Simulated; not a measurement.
## LaF3

Level of theory: DFT, r²SCAN, scalar-relativistic, no spin polarisation; plane waves to 500 eV with PAW datasets, Γ-centred 8×8×8 mesh, 0.05 eV Gaussian smearing. The datasets are the program's generated set soft_2.

```yaml
crystal:
  lattice:
    - [-1.92418, 1.92418, 3.31725]
    - [1.92418, -1.92418, 3.31725]
    - [1.92418, 1.92418, -3.31725]
  atoms:
    - { symbol: La, position: [0.00000, 0.00000, 0.00000] }
    - { symbol: F, position: [0.25000, 0.75000, 0.50000] }
    - { symbol: F, position: [0.75000, 0.25000, 0.50000] }
    - { symbol: F, position: [0.50000, 0.50000, 0.00000] }
```

The chain of runs began from a cell from COD that may be a prediction, expanded in volume.

Cell and atoms are those of this level's equilibrium.

Elastic constants come from the stress of slightly strained cells with relaxed atoms, in GPa, Voigt order xx, yy, zz, yz, xz, xy in the Cartesian frame of the vectors above.

```
225.3  63.5 126.6   0.0   0.0   0.0
 63.5 225.3 126.6   0.0   0.0   0.0
126.6 126.6 176.9   0.0   0.0   0.0
  0.0   0.0   0.0  83.6   0.0   0.0
  0.0   0.0   0.0   0.0  83.6   0.0
  0.0   0.0   0.0   0.0   0.0  15.7
```

Q: Work out the Voigt, Reuss and Hill moduli.

A: Voigt: K = (C11 + C22 + C33 + 2(C12 + C13 + C23))/9 = 140 GPa, G = (C11 + C22 + C33 − C12 − C13 − C23 + 3(C44 + C55 + C66))/15 = 57 GPa. Reuss, from the compliances S = C⁻¹: K = 140 GPa, G = 35 GPa. Hill means: K = 140 GPa, G = 46 GPa.

Q: And Young's modulus, Poisson's ratio, Pugh's ratio and the anisotropy?

A: E = 9KG/(3K + G) = 124 GPa, ν = (3K − 2G)/(6K + 2G) = 0.35, K/G = 3.04 (over the 1.75 that Pugh's rule, made for metals, takes as the line between brittle and ductile), universal anisotropy index 5G_V/G_R + K_V/K_R − 6 = 3.3. The eigenvalues of C are 15.7, 45, 84, 84, 162, 420 GPa, all positive.

Q: What sound velocities and Debye temperature follow for a polycrystal?

A: With a density of 6.621 g/cm³ (mean mass 49.0 u, 12.28 Å³/atom), K = 139.9 and G = 46.0 GPa from the unrounded constants, v_l = √((K + 4G/3)/ρ) = 5510 m/s and v_t = √(G/ρ) = 2640 m/s. The mean [(1/v_l³ + 2/v_t³)/3]^(−1/3) is 2960 m/s, and θ_D = (ħ/k_B)(6π²/V)^(1/3) v_m ≈ 380 K, with V the volume an atom. This is the low-temperature, elastic estimate.

The equation of state, an independent route, gives B0 = 140 GPa; its match is the Reuss value, 140 GPa, which holds for uniform pressure.

Cost: 120 s on 4 threads of Intel(R) Xeon(R) Platinum 8259CL CPU @ 2.50GHz (Skylake/Cascade Lake) (shared host), peak memory 0.7 GiB.

No spin–orbit coupling, a notable omission for heavy elements.
